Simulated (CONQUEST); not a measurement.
## ZrS2 under changes of volume

One of the cells (23.763 Å³/atom); the others are scaled copies at fixed shape and fractional positions:

```
Zr S
1.0
     3.69138    0.00000    0.00000
     0.00000    6.04108    0.00000
     0.00000    0.00000    6.39366
Zr S
2 4
Direct
  0.00000 0.00000 0.00000
  0.50000 0.00000 0.50000
  0.00000 0.23791 0.66667
  0.50000 0.23791 0.16667
  0.00000 0.76209 0.33333
  0.50000 0.76209 0.83333
```

The cell is a database's computed one.

- Program: CONQUEST 1.3
- Functional: PBEsol
- Potentials or basis: PseudoDojo NC PBEsol, DZP, grid of 36 × 60 × 60 points
- k mesh: 7 × 5 × 4
- Occupations: fermi-dirac, width 0.05 eV
- Spin: no spin polarisation

```csv
volume (Å³/atom),energy over the lowest point (meV/atom),pressure (GPa),gap on the mesh (eV),largest force (eV/Å)
22.337,9.83,3.9,0.78,0.852
22.813,1.78,1.6,0.80,0.559
23.288,0.00,-0.4,0.82,0.296
23.763,?,?,?,?
24.238,13.03,-3.9,0.84,0.175
24.714,26.55,-5.3,0.85,0.381
25.189,44.28,-6.6,0.86,0.579
```

**Question.** What does the run at 23.763 Å³/atom give?

**Answer.** Energy over the lowest point 3.97 meV/atom; pressure -2.2 GPa; gap on the mesh 0.83 eV; largest force 0.052 eV/Å.

Worked out: A Birch-Murnaghan fit of order 3 (a polynomial in V^(-2/3)) to the other rows has its minimum at 23.19 Å³/atom with B0 = V·E''(V) = 95 GPa and B' = 4.3 at fixed shape and positions, which overstates the stiffness. It gives 3.97 meV/atom at 23.763 Å³/atom, against the run's 3.97, and -dE/dV = -2.2 GPa, against -2.2. A straight line through the other rows of the gap, of slope 0.644 eV per unit of ln V, gives 0.83 eV, against the run's 0.83.

Energies are extrapolated to zero smearing.

Caveats: an odd mesh through Γ misses points on the zone boundary, where band edges often lie; this functional lacks dispersion, which binds the layers, so the pressure and a relaxed spacing across them are unreliable; the basis of atomic orbitals isn't converged, which shifts pressures, moduli and gaps. Spin-orbit coupling on Zr is left out.

Run times: 7 timed runs behind this (PBEsol equation of state) took 2.5 to 2.8 min of wall time each (median 2.6 min), on one thread of Intel Xeon at 2.5 GHz (Skylake/Cascade Lake). Launch command: `OMP_NUM_THREADS=1 Conquest`. The hosts were shared with other jobs, which can slow a run.
